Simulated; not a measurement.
Strain response of ZnPt3

Level of theory: DFT PBEsol, scalar-relativistic, plane waves, PAW. (420 eV cutoff, 14×14×14 k-mesh, Gaussian smearing of 0.10 eV, no spin polarisation)

Reference structure (relaxed):

```
Zn Pt
1.0
     3.87469    0.00000    0.00000
     0.00000    3.87469    0.00000
     0.00000    0.00000    3.87469
Zn Pt
1 3
Direct
  0.00000 0.00000 0.00000
  0.00000 0.50000 0.50000
  0.50000 0.00000 0.50000
  0.50000 0.50000 0.00000
```

Deformation: all cell vectors scaled alike, the atoms relaxed, all within the symmetry that the strain leaves. Energies are extrapolated to zero smearing.

Spin–orbit coupling is left out, which can shift energies with elements as heavy as these.

Task: Give the structure at -3.0 %.

Result:
```
Zn Pt
1.0
     3.75844    0.00000    0.00000
     0.00000    3.75844    0.00000
     0.00000    0.00000    3.75844
Zn Pt
1 3
Direct
  0.00000 0.00000 0.00000
  0.00000 0.50000 0.50000
  0.50000 0.00000 0.50000
  0.50000 0.50000 0.00000
```
Space group Pm-3m (221), 102.6 meV/atom over the relaxed crystal.

Timing: 7 of the runs behind this (PBEsol single point; inputs of 4 atoms) took 13 to 21 s of wall time each (median 17 s), on one thread of Arm Neoverse V1. The hosts were shared with other jobs. The program was a development build.
